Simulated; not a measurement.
SnS: Sn interstitial

Level of theory: DFT PBE, scalar-relativistic, plane waves, PAW. (420 eV cutoff, 2×2×2 k-mesh, Gaussian smearing of 0.02 eV, no spin polarisation)

Host crystal, relaxed:

```xyz
4
Lattice="2.0587 -5.9157 0.0000 2.0587 5.9157 0.0000 0.0000 0.0000 4.1206" Properties=species:S:1:pos:R:3 pbc="T T T"
Sn    2.0587   -4.3946    3.0904
Sn    2.0587    4.3946    1.0301
S     2.0587   -1.7948    3.0904
S     2.0587    1.7948    1.0301
```

Supercell of 48 atoms, rows in host cell vectors: -1 1 0; -2 -1 2; 1 2 2. Atoms relax at the host's cell, keeping the symmetry that the supercell leaves at the site. The cell is small, so energies carry finite-size errors of tenths of an eV. The host's Kohn–Sham gap is 0.38 eV. Atoms are taken from and returned to the elements' standard states.

Defect: Sn interstitial at (0.464, 0.536, 0.700) of the host cell.

**Question.** What is the formation energy of the neutral defect?

**Answer.** 2.26 eV.

**Question.** Does the neutral defect carry a moment, and how do its surroundings relax?

**Answer.** The neutral run had no spin polarisation, so a moment wasn't tested. The nearest neighbours before are 1 S at 2.23 Å, 1 S at 2.31 Å, 2 Sn at 2.34 Å, 1 S at 2.65 Å; after relaxation the atoms near the site are 1 S at 2.64 Å, 1 S at 2.67 Å, 1 S at 2.73 Å, 2 Sn at 2.92 Å; the largest move is 0.65 Å.

Timing: 4 of the runs behind this (inputs of 2 to 49 atoms) took 6.6 s to 10 min of wall time each, on 1 to 10 threads of Arm Neoverse V1 or Intel Xeon Platinum 8259CL (Skylake/Cascade Lake), where recorded. Among them: PBE single point (48 atoms), 51 s on 4 threads; PBE relaxation (49 atoms), 10 min on 4 threads. Each time covers all that its run computed. Some machines were shared with other jobs. The program was a development build.
